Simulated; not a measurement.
A 6-atom cell of KSnSb started from a crystallographic database at its r2SCAN geometry, run at 2 levels of theory. Calculated for a static, non-magnetic cell.

The LDA input:
```yaml
crystal:
  lattice:
    - [4.4157477026, 0.0, 0.0]
    - [-2.2078738513, 3.8241496872, 0.0]
    - [0.0, 0.0, 13.0945290112]
  atoms:
    - { symbol: K, position: [0.3333333333, 0.6666666667, 0.7021764879] }
    - { symbol: K, position: [0.6666666667, 0.3333333333, 0.2021764879] }
    - { symbol: Sn, position: [0.0, 0.0, 1.94688e-05] }
    - { symbol: Sn, position: [0.0, 0.0, 0.5000194688] }
    - { symbol: Sb, position: [0.3333333333, 0.6666666667, 0.3919040432] }
    - { symbol: Sb, position: [0.6666666667, 0.3333333333, 0.8919040432] }
kpoints:
  mp_grid: { grid: [6, 6, 2] }
  band_path:
    path:
      - [0.0, 0.0, 0.0]
      - [0.5, 0.0, 0.0]
      - [0.3333333333, 0.3333333333, 0.0]
      - [0.0, 0.0, 0.5]
      - [0.5, 0.0, 0.5]
      - [0.3333333333, 0.3333333333, 0.5]
      - [-0.070313, 0.033854, 0.0]
    npoints: 1
hamiltonian:
  xc: lda
scf:
  occupations: { method: fixed }
  n_extra_bands: 5
output:
  forces: true
  stress: true
  eigenvalues: true
```

Main results, then, where recorded, the levels near the gap in eV from the Fermi energy (columns number the bands from 0), one row a point of the path (Γ, M, K, A, L, H, K–Γ (0.89)):
```
Crystal: 6 atoms, lattice volume = 221.121 Å³
Symmetry: 12 space group operations
Space group: P63mc (ITA 186)
```
```
Basis set: ecut = 420 eV, 4369 PW (Γ)
k-points: 14 of 72
SCF converged after 7 iterations
Free energy (F): -27425.227933 eV
Fermi energy:    5.974240 eV
--- Forces (eV/Å), atoms counted from 1 ---
  atom   1  K       0.00000      0.00000      0.02745
  atom   2  K       0.00000      0.00000      0.02745
  atom   3  Sn      0.00000      0.00000    -0.11497
  atom   4  Sn      0.00000      0.00000    -0.11497
  atom   5  Sb      0.00000      0.00000      0.08743
  atom   6  Sb      0.00000      0.00000      0.08743
--- Stress (GPa, compression-positive) ---
       -1.752968       0.000000       0.000000
        0.000000      -1.752968       0.000000
        0.000000       0.000000      -1.865376
  P = ⅓ Tr σ = -1.7904 GPa (-17.904 kbar)
```
```tsv
band_35	band_36	band_37	band_38	band_39	band_40
-0.444	-0.444	0.000	0.423	0.894	2.336
-1.727	-1.381	-1.372	0.830	1.091	1.594
-1.968	-1.603	-1.471	1.327	1.327	2.287
-0.481	-0.481	-0.481	0.791	0.791	2.464
-1.750	-1.390	-1.390	1.008	1.008	1.892
-1.962	-1.540	-1.540	1.231	1.231	2.673
-0.590	-0.522	0.204	0.680	1.193	2.276
```

The LDA gap is indirect, 0.22 eV (K–Γ (0.89 of the way from K) to Γ), below the direct gap of 0.42 eV at Γ.

DDH-PBE0. Against the first input these blocks differ (the band path and keys that only write files left aside):
```yaml
crystal:
  # lattice and atoms as above
  host: atoms
hamiltonian:
  xc:
    exchange: pbe
    correlation: pbe
    exx: { coeff: inverse_dielectric }
```

```
ε∞ on k-mesh 6×6×4 of a primitive cell: xx 13.6710, yy 13.6710, zz 8.8195; 3/Tr ε∞, of that cell with its empty space = 0.08296118695234864
Basis set: ecut = 420 eV, 4369 PW (Γ)
k-points: 14 of 72
Exchange kernel: α = 0.0830, full range, Wigner–Seitz truncation, v(0) = 21791.0822 eV·Å³, q-mesh 6×6×2
hybrid outer 1: dexx = +1.381e-3 eV, tail = 1.81e-6 eV
hybrid outer 2: dexx = +3.912e-8 eV, tail = 3.47e-9 eV, Δε = 3.35e-4 eV, ΔF = 1.42e-3 eV/Å
hybrid SCF converged: 2 outer / 9 inner (+5 warm-up)
Free energy (F): -28100.324930 eV
Fermi energy:    6.264381 eV
--- Forces (eV/Å), atoms counted from 1 ---
  atom   1  K       0.00000      0.00000      0.00311
  atom   2  K       0.00000      0.00000      0.00311
  atom   3  Sn      0.00000      0.00000      0.05979
  atom   4  Sn      0.00000      0.00000      0.05979
  atom   5  Sb      0.00000      0.00000    -0.06298
  atom   6  Sb      0.00000      0.00000    -0.06298
--- Stress (GPa, compression-positive) ---
        0.450685       0.000000       0.000000
        0.000000       0.450685       0.000000
        0.000000       0.000000       0.480550
  P = ⅓ Tr σ = 0.4606 GPa (4.606 kbar)
```
```tsv
band_35	band_36	band_37	band_38	band_39	band_40
-0.635	-0.635	0.000	0.593	1.175	2.594
-1.980	-1.599	-1.593	1.062	1.334	1.857
-2.241	-1.844	-1.697	1.565	1.565	2.586
-0.672	-0.672	-0.672	1.049	1.049	2.720
-2.002	-1.611	-1.611	1.244	1.244	2.175
-2.235	-1.773	-1.773	1.471	1.471	2.999
-0.781	-0.715	0.068	0.935	1.466	2.535
```

DDH-PBE0 gives an indirect gap of 0.52 eV, from K–Γ (0.89 of the way from K) to Γ; the least direct gap is 0.59 eV at Γ. The mean stress, +0.5 GPa, is small, and the program warns that its thresholds are loose for a hybrid's stress.

Totals of different functionals can't be compared.

No spin-orbit coupling is included; it can move band edges with weight on the heavy atoms by tenths of an eV.

The meshes of the hybrids are coarse, so their gaps aren't converged to the digits shown.

Run times: 6 timed runs behind this (inputs of 6 atoms) needed 5.4 s to 3.9 min of wall time each (median 28 s), on 2 threads of AMD EPYC 7R13 (Zen 3), plus one NVIDIA H100 GPU for one of the runs. For example: LDA single point, 5.4 s on 2 threads; PBE band structure, 16 s on 2 threads; PBE relaxation, 20 s on 2 threads; r2SCAN relaxation, 36 s on 2 threads. Launch command of the longest: `dft run input.yaml --threads 2 --pin off --max-ram 20275MiB --backend cpu --events-out ev --progress --plain --runs-dir out`. Each time covers all that its run computed. The machines were shared, so the times are rough. The program was a development build.
